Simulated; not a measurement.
Crystal: YCo5.

```
Y Co
1.0
     4.94200    0.00000    0.00000
    -2.47100    4.27990    0.00000
     0.00000    0.00000    3.97600
Y Co
1 5
Cartesian
  0.0000 0.0000 0.0000
  -1.2355 2.1399 1.9880
  1.2355 2.1399 1.9880
  2.4710 0.0000 1.9880
  2.4710 1.4266 0.0000
  0.0000 2.8533 0.0000
```

Base run:

* Program: an electronic-structure code
* Functional: PBE
* Potentials or basis: built-in PAW
* Cutoff: 420 eV (not typed: the program's choice for these potentials)
* k mesh: 6 × 6 × 7
* Occupations: fermi-dirac, width 0.05 eV
* Spin: no spin polarisation

Its results: band gap on the k mesh none (metal or under the smearing width); pressure -9.1 GPa.

**Question.** The run is repeated on the same cell with these changes: spin from no spin polarisation to collinear spin, ferromagnetic start. What comes out?

**Answer.** Band gap on the k mesh none (metal or under the smearing width); pressure -2.2 GPa; net moment 7.26 μB per cell; site moments Y -0.18; Co +1.62, +1.58 μB.

Time and hardware: of two timed runs behind this (PBE single point; inputs of 6 atoms), the shorter took 3.6 s of wall time and the longer 14 s, on 2 threads of Intel Xeon Platinum 8488C (Sapphire Rapids). The hosts were shared with other jobs. The program was a development build.
